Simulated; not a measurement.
**GaSe (R3m) at 2 levels of theory**

One geometry, relaxed with PBE; plane waves with PAW potentials, scalar-relativistic. No spin polarisation. Gaps are the least over mesh and band path; pressure is positive in compression.

```
CELL_PARAMETERS angstrom
1.90766 1.10139 9.10828
-1.90766 1.10139 9.10828
0.00000 -2.20278 9.10828
ATOMIC_POSITIONS crystal
Ga 0.04534 0.04534 0.04534
Ga 0.95499 0.95499 0.95499
Se 0.75489 0.75489 0.75489
Se 0.57878 0.57878 0.57878
```

| level | cutoff (eV) | k mesh | gap (eV) | pressure (GPa) |
| --- | --- | --- | --- | --- |
| PBE | 420 | 12×12×12 | 1.34 | 0.0 |

Problem. What comes out on the same cell with PBEsol?

Solution.
```
 level  cutoff (eV)    k mesh  gap (eV)  pressure (GPa)
PBEsol          420  12×12×12      1.27            -2.2
```

The cell holds layers, chains or molecules and no dispersion correction was added, so their binding is poorly described.

It was relaxed from a Materials Project cell.

Timing: of two of the runs behind this (inputs of 4 atoms), the shorter took 2.6 min of wall time and the longer 2.8 min, on one thread of AMD EPYC 7R43 (Zen 3) or Intel Xeon 6975P-C (Granite Rapids). The hosts were shared, and the program was a development build.
